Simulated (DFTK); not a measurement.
# ZrS (Fm-3m) in DFTK: a series of runs

Runs on ZrS. Level: PBE. Tasks: relaxation of cell and atoms.

All numbers are computed with DFTK 0.8.2; they aren't measurements. Logs are shortened: lines on timing, memory, paths and dates and some standing lists are left out, and cuts for length are marked.

## (1) Starting point

Symmetry: Fm-3m, No. 225, cubic system. The conventional cell has a = 5.250 Å, b = 5.250 Å, c = 5.250 Å, α = 90.00°, β = 90.00°, γ = 90.00°. Zr (site symmetry m-3m) has 6 S at 2.62 Å as nearest neighbours. S (site symmetry m-3m) has 6 Zr at 2.62 Å as nearest neighbours.

## (2) Relaxation of cell and atoms, PBE, target pressure 20 GPa, at which the enthalpy is minimised

File run.jl:

```julia
using DFTK
using PseudoPotentialData
using Unitful, UnitfulAtomic
using LinearAlgebra, Printf
include("save.jl")
disable_threading()

# lattice vectors are the columns
lattice = austrip(1u"Å") * [           0.0          2.625          2.625;
                    2.625            0.0          2.625;
                    2.625          2.625            0.0]
symbols   = [:Zr, :S]
positions = [[0.0, 0.0, 0.0],
             [0.5, 0.5, 0.5]]
pseudopotentials = PseudoFamily("dojo.nc.sr.pbe.v0_4_1.standard.upf")
elements = Dict(s => ElementPsp(s, pseudopotentials) for s in unique(symbols))
atoms    = [elements[s] for s in symbols]

build_model(lattice, positions; symmetries=true) =
    model_DFT(lattice, atoms, positions;
              functionals=PBE(),
              temperature=austrip(0.05u"eV"),
              smearing=Smearing.FermiDirac(),
              kinetic_blowup=BlowupCHV(),
              symmetries)
Ecut  = 38.0  # hartree
kgrid = [6, 6, 6]
tol   = 1e-6
to_GPa = ustrip(uconvert(u"GPa", 1u"hartree/bohr^3"))

model0 = build_model(lattice, positions)
model  = model0
basis0 = PlaneWaveBasis(model; Ecut, kgrid)
display(basis0)
results["steps"] = []
previous = Ref{Any}(nothing)
n = 2
w = 3sqrt(n)  # weight of the strain variables
pressure = 20.0 / to_GPa  # target
unpack(x) = (DFTK.voigt_strain_to_full(x[3n+1:end] / w) * lattice, [lattice \ x[3i-2:3i] for i in 1:n])

function energy_gradient(x)
    cell, pos = unpack(x)
    model = build_model(cell, pos; symmetries=model0.symmetries)
    basis = PlaneWaveBasis(model; Ecut, kgrid, basis0.fft_size)
    ρ0 = isnothing(previous[]) ? guess_density(basis) : previous[].ρ * previous[].basis.dvol / basis.dvol
    scfres = self_consistent_field(basis;
                                   tol,
                                   ρ=ρ0,
                                   nbandsalg=AdaptiveBands(model; n_bands_converge=14),
                                   callback=identity)
    previous[] = scfres
    forces = compute_forces_cart(scfres)
    G = -vcat([lattice' \ (cell' * f) for f in forces]...)
    stress = compute_stresses_cart(scfres)
    σ = (stress + pressure * I) / DFTK.voigt_strain_to_full(x[3n+1:end] / w)'
    G = vcat(G, model.unit_cell_volume * DFTK.full_stress_to_voigt((σ + σ') / 2) / w)
    @printf "step %3d  F = %.8f Ha  max force = %.5f eV/Å  p = %8.4f GPa  V = %.4f Å^3  SCF %d\n" length(results["steps"]) scfres.energies.total ustrip(auconvert(u"eV/Å", maximum(norm, forces))) (-tr(stress) / 3 * to_GPa) ustrip(auconvert(u"Å^3", model.unit_cell_volume)) scfres.n_iter
    push!(results["steps"], Dict("total" => scfres.energies.total, "cell" => rows(eachcol(cell)), "frac" => rows(pos), "forces" => rows(forces), "n_iter" => scfres.n_iter, "stress" => rows(eachrow(stress))))
    scfres.energies.total + pressure * model.unit_cell_volume, G
end

x0 = vcat([lattice * p for p in positions]..., zeros(6))
gtol = 2e-4
function bfgs(x; maxsteps, maxmove=0.3)
    H = Matrix(0.3I, length(x), length(x))  # start Hessian, hartree/bohr^2
    _, g = energy_gradient(x)
    for step in 1:maxsteps
        maximum(abs, g) < gtol && return x, true
        λ, V = eigen(Symmetric(H))
        dx = -V * ((V' * g) ./ abs.(λ))
        dx *= min(1, maxmove / maximum(abs, dx))
        x += dx
        _, gnew = energy_gradient(x)
        dg, Hdx = gnew - g, H * dx
        H += dg * dg' / dot(dg, dx) - Hdx * Hdx' / dot(dx, Hdx)
        g = gnew
    end
    x, maximum(abs, g) < gtol
end
x, relaxed = bfgs(x0; maxsteps=30)
println(relaxed ? "Gradient converged" : "Stopped without reaching the gradient tolerance")
scfres = previous[]
cell, pos = unpack(x)
println("Final lattice vectors (Å)")
display(round.(ustrip.(auconvert.(u"Å", cell')); digits=6))
println("Final reduced positions")
foreach((s, p) -> println(s, "  ", round.(p; digits=6)), symbols, pos)
results["relaxed"] = relaxed
display(scfres.energies)
@printf "Fermi level: %.6f eV\n" ustrip(auconvert(u"eV", something(scfres.εF, NaN)))
forces = compute_forces_cart(scfres)
println("Forces (eV/Å)")
for (s, f) in zip(symbols, forces)
    @printf "%-3s %12.6f %12.6f %12.6f\n" s ustrip.(auconvert.(u"eV/Å", f))...
end
stress = compute_stresses_cart(scfres)
println("Stress (GPa)")
display(round.(stress * to_GPa; digits=4))
println("Levels at the first k-point (eV): ", round.(ustrip.(auconvert.(u"eV", scfres.eigenvalues[1][1:scfres.n_bands_converge])); digits=4))
save_scf!(scfres; forces, stress)
```

Potentials or basis: dojo.nc.sr.pbe.v0_4_1.standard.upf (PBE).

Started as:

```sh
julia --threads=1 run.jl  # save.jl only writes the numbers to a file and isn't shown; printed stress counts tension as positive; times include loading and compiling
```

Standard output:

```text
PlaneWaveBasis discretization:

    Ecut                 : 38.0 Ha
    fft_size             : (45, 45, 45), 91125 total points
    kgrid                : MonkhorstPack([6, 6, 6])
    num.   red. kpoints  : 216
    num. irred. kpoints  : 16

    Discretized Model(gga_x_pbe+gga_c_pbe, 3D):
        lattice (in Bohr)    : [0         , 4.96053   , 4.96053   ]
                               [4.96053   , 0         , 4.96053   ]
                               [4.96053   , 4.96053   , 0         ]
        unit cell volume     : 244.13 Bohr³

        atoms                : SZr
        pseudopot. family    : PseudoFamily("dojo.nc.sr.pbe.v0_4_1.standard.upf")

        num. electrons       : 18
        spin polarization    : none
        temperature          : 0.0018375 Ha
        smearing             : DFTK.Smearing.FermiDirac()

        terms                : Kinetic(, blowup=BlowupCHV())
                               AtomicLocal()
                               AtomicNonlocal()
                               Ewald(nothing)
                               PspCorrection()
                               Hartree()
                               Xc(gga_x_pbe, gga_c_pbe)
                               Entropy()
step   0  F = -61.75826323 Ha  max force = 0.00000 eV/Å  p =  -1.2080 GPa  V = 36.1758 Å^3  SCF 9
step   1  F = -61.75352460 Ha  max force = 0.00000 eV/Å  p =  14.6592 GPa  V = 32.7531 Å^3  SCF 10
step   2  F = -61.74939366 Ha  max force = 0.00000 eV/Å  p =  21.1698 GPa  V = 31.7430 Å^3  SCF 8
step   3  F = -61.75022773 Ha  max force = 0.00000 eV/Å  p =  19.9547 GPa  V = 31.9198 Å^3  SCF 7
Gradient converged
Final lattice vectors (Å)
3×3 Matrix{Float64}:
 -0.0       2.51774   2.51774
  2.51774  -0.0       2.51774
  2.51774   2.51774  -0.0
Final reduced positions
Zr  [0.0, 0.0, 0.0]
S  [0.5, 0.5, 0.5]
Energy breakdown (in Ha):
    Kinetic             18.7696481
    AtomicLocal         -31.7325361
    AtomicNonlocal      6.7895448
    Ewald               -51.6094730
    PspCorrection       2.3244755
    Hartree             7.1006619
    Xc                  -13.3919009
    Entropy             -0.0006481

    total               -61.750227725960
Fermi level: 13.447743 eV
Forces (eV/Å)
Zr     -0.000000    -0.000000    -0.000000
S       0.000000     0.000000     0.000000
Stress (GPa)
3×3 StaticArraysCore.SMatrix{3, 3, Float64, 9} with indices SOneTo(3)×SOneTo(3):
 -19.9547   -0.0       0.0
   0.0     -19.9547   -0.0
  -0.0       0.0     -19.9547
Levels at the first k-point (eV): [-36.4391, -14.4063, -14.4063, -14.4063, -3.1053, 9.7877, 9.7877, 9.7877, 11.683, 11.683, 11.683, 12.4845, 12.4845, 16.3097]
```

Run time: 8.8 min. Hardware: 1 thread of Intel Xeon Platinum 8488C (Sapphire Rapids), shared host; peak memory 1.6 GiB.

Results:

* Free energy: -1680.3093 eV
* Relaxed volume: 15.96 Å³/atom
* Relaxed cell: a = 3.561 Å, b = 3.561 Å, c = 3.561 Å, α = 60.00°, β = 60.00°, γ = 60.00°
* Space group after relaxing (to 0.05 Å): Fm-3m (No. 225)
* Pressure after relaxing: 20.0 GPa
* Band gap on the k mesh: none (metal or under the smearing width)

The path:
| step | energy change (eV) | largest force (eV/Å) | pressure (GPa) | volume (Å³) |
| --- | --- | --- | --- | --- |
| 1 | 0.0000 | 0.0000 | -1.21 | 36.18 |
| 2 | 0.1289 | 0.0000 | 14.66 | 32.75 |
| 3 | 0.2414 | 0.0000 | 21.17 | 31.74 |
| 4 | 0.2187 | 0.0000 | 19.95 | 31.92 |

Final structure:
```
Zr S
1.0
     0.00000    2.51774    2.51774
     2.51774    0.00000    2.51774
     2.51774    2.51774    0.00000
Zr S
1 1
Cartesian
  0.0000 0.0000 0.0000
  2.5177 2.5177 2.5177
```

## (3) Relaxation of cell and atoms, PBE, target pressure 30 GPa, at which the enthalpy is minimised

run.jl, as its differences from that of step 2:

```diff
@@ -38,3 +38,3 @@
 w = 3sqrt(n)  # weight of the strain variables
-pressure = 20.0 / to_GPa  # target
+pressure = 30.0 / to_GPa  # target
 unpack(x) = (DFTK.voigt_strain_to_full(x[3n+1:end] / w) * lattice, [lattice \ x[3i-2:3i] for i in 1:n])
```

Potentials or basis: dojo.nc.sr.pbe.v0_4_1.standard.upf (PBE).

Started as:

```sh
julia --threads=1 run.jl  # save.jl only writes the numbers to a file and isn't shown; printed stress counts tension as positive; times include loading and compiling
```

Standard output:

```text
PlaneWaveBasis discretization:

    Ecut                 : 38.0 Ha
    fft_size             : (45, 45, 45), 91125 total points
    kgrid                : MonkhorstPack([6, 6, 6])
    num.   red. kpoints  : 216
    num. irred. kpoints  : 16

    Discretized Model(gga_x_pbe+gga_c_pbe, 3D):
        lattice (in Bohr)    : [0         , 4.96053   , 4.96053   ]
                               [4.96053   , 0         , 4.96053   ]
                               [4.96053   , 4.96053   , 0         ]
        unit cell volume     : 244.13 Bohr³

        atoms                : SZr
        pseudopot. family    : PseudoFamily("dojo.nc.sr.pbe.v0_4_1.standard.upf")

        num. electrons       : 18
        spin polarization    : none
        temperature          : 0.0018375 Ha
        smearing             : DFTK.Smearing.FermiDirac()

        terms                : Kinetic(, blowup=BlowupCHV())
                               AtomicLocal()
                               AtomicNonlocal()
                               Ewald(nothing)
                               PspCorrection()
                               Hartree()
                               Xc(gga_x_pbe, gga_c_pbe)
                               Entropy()
step   0  F = -61.75826323 Ha  max force = 0.00000 eV/Å  p =  -1.2080 GPa  V = 36.1758 Å^3  SCF 9
step   1  F = -61.74661279 Ha  max force = 0.00000 eV/Å  p =  24.9837 GPa  V = 31.2170 Å^3  SCF 10
step   2  F = -61.74146792 Ha  max force = 0.00000 eV/Å  p =  31.3956 GPa  V = 30.4194 Å^3  SCF 8
step   3  F = -61.74266474 Ha  max force = 0.00000 eV/Å  p =  29.9601 GPa  V = 30.5895 Å^3  SCF 7
Gradient converged
Final lattice vectors (Å)
3×3 Matrix{Float64}:
 0.0       2.48226  2.48226
 2.48226  -0.0      2.48226
 2.48226   2.48226  0.0
Final reduced positions
Zr  [0.0, 0.0, -0.0]
S  [0.5, 0.5, 0.5]
Energy breakdown (in Ha):
    Kinetic             18.8836978
    AtomicLocal         -30.9404149
    AtomicNonlocal      6.8007066
    Ewald               -52.3470268
    PspCorrection       2.4255641
    Hartree             6.8675243
    Xc                  -13.4320756
    Entropy             -0.0006403

    total               -61.742664743576
Fermi level: 14.080534 eV
Forces (eV/Å)
Zr     -0.000000    -0.000000    -0.000000
S       0.000000     0.000000     0.000000
Stress (GPa)
3×3 StaticArraysCore.SMatrix{3, 3, Float64, 9} with indices SOneTo(3)×SOneTo(3):
 -29.9601   -0.0      -0.0
  -0.0     -29.9601   -0.0
  -0.0      -0.0     -29.9601
Levels at the first k-point (eV): [-35.7184, -13.6841, -13.6841, -13.6841, -2.6707, 10.4286, 10.4286, 10.4286, 12.1951, 12.1951, 12.1951, 13.048, 13.048, 17.365]
```

Run time: 7.4 min. Hardware: 1 thread of Intel Xeon Platinum 8488C (Sapphire Rapids), shared host; peak memory 1.6 GiB.

What came out:

| Quantity | Value |
| --- | --- |
| Free energy | -1680.1035 eV |
| Relaxed volume | 15.29 Å³/atom |
| Relaxed cell | a = 3.510 Å, b = 3.510 Å, c = 3.510 Å, α = 60.00°, β = 60.00°, γ = 60.00° |
| Space group after relaxing (to 0.05 Å) | Fm-3m (No. 225) |
| Pressure after relaxing | 30.0 GPa |
| Band gap on the k mesh | none (metal or under the smearing width) |

The path:
```
step  energy change (eV)  largest force (eV/Å)  pressure (GPa)  volume (Å³)
   1              0.0000                0.0000           -1.21        36.18
   2              0.3170                0.0000           24.98        31.22
   3              0.4570                0.0000           31.40        30.42
   4              0.4245                0.0000           29.96        30.59
```

Final structure:
```xyz
2
Lattice="0.0000 2.4823 2.4823 2.4823 0.0000 2.4823 2.4823 2.4823 0.0000" Properties=species:S:1:pos:R:3 pbc="T T T"
Zr    0.0000    0.0000    0.0000
S     2.4823    2.4823    2.4823
```

Caveat: the volume moved by over 15 %.
